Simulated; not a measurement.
# TlS (R-3m): a single-point run

The task is a single-point run on TlS (R-3m). The structure is shown as the input types it.

Computed with an electronic-structure code (Kohn-Sham DFT, with the functional, basis and potentials that each input names, unless a step's input says otherwise).

2 further runs of the same task are left out: 2 set aside as unsound or not needed. Runs told in other sessions of the task aren't counted.

## 1. The starting structure

The structure is trigonal, space group R-3m (No. 166). Conventional cell: a = 4.024 Å, b = 4.024 Å, c = 21.683 Å, α = 90.00°, β = 90.00°, γ = 120.00°. Around S (site symmetry 3m) lie 6 Tl at 2.77 to 3.13 Å. Tl (site symmetry -3m) has 6 S at 2.77 Å in its first shell of neighbours. Tl (site symmetry -3m) is surrounded by 6 S at 3.13 Å.

Structure file:

```xyz
4
Lattice="2.0118 1.1615 7.2277 -2.0118 1.1615 7.2277 0.0000 -2.3230 7.2277" Properties=species:S:1:pos:R:3 pbc="T T T"
S     0.0000    0.0000   15.9698
S     0.0000    0.0000    5.7133
Tl    0.0000    0.0000    0.0000
Tl    0.0000    0.0000   10.8415
```

## 2. Input and run

Contents of input.yaml:

```yaml
crystal:
  lattice:
    - [2.011807952412, 1.161517862866, 7.227671061884]
    - [-2.011807952412, 1.161517862866, 7.227671061884]
    - [2.673331577131e-34, -2.323035725782, 7.227671061876]
  atoms:
    - { symbol: S, position: [0.7365098451313, 0.7365098451313, 0.7365098451313] }
    - { symbol: S, position: [0.2634901548687, 0.2634901548687, 0.2634901548687] }
    - { symbol: Tl, position: [-9.38709669074e-31, -9.38757785218e-31, 1.877514700357e-30] }
    - { symbol: Tl, position: [0.5, 0.5, 0.5] }
basis:
  ecutwfc: 420
  ecutrho_ratio: 4
kpoints:
  mp_grid: { grid: [8, 8, 8] }
hamiltonian:
  xc: pbe
  hubbard: { sites: [{ species: Tl, l: p, u_eff: -5.0 }] }
scf:
  occupations: { method: gaussian, width: 0.05 }
  max_iter: 80
output:
  forces: true
  stress: true
```

Started as:

```bash
$ dft run input.yaml --threads 4 --pin off --max-ram 8192MiB --backend cpu --events-out ev --progress --plain --runs-dir out
```

What happens when this is run?

This run ends as converged. That alone doesn't make the input a sound one.

In the input, hamiltonian.hubbard.sites is [{species: Tl, l: p, u_eff: -5.0}]. The U is negative: it rewards fractional occupations of the shell, where a positive U penalises them, and shifts its filled levels up and its empty ones down.

Fix: remove the term or set a usual value.

Of two timed runs behind this (inputs of 4 atoms), the shorter took 3 s of wall time and the longer 9 s, on 4 threads of Arm Neoverse V1. For example: PBE fixed-volume relaxation, 9 s. The hosts were shared, and the program was a development build.
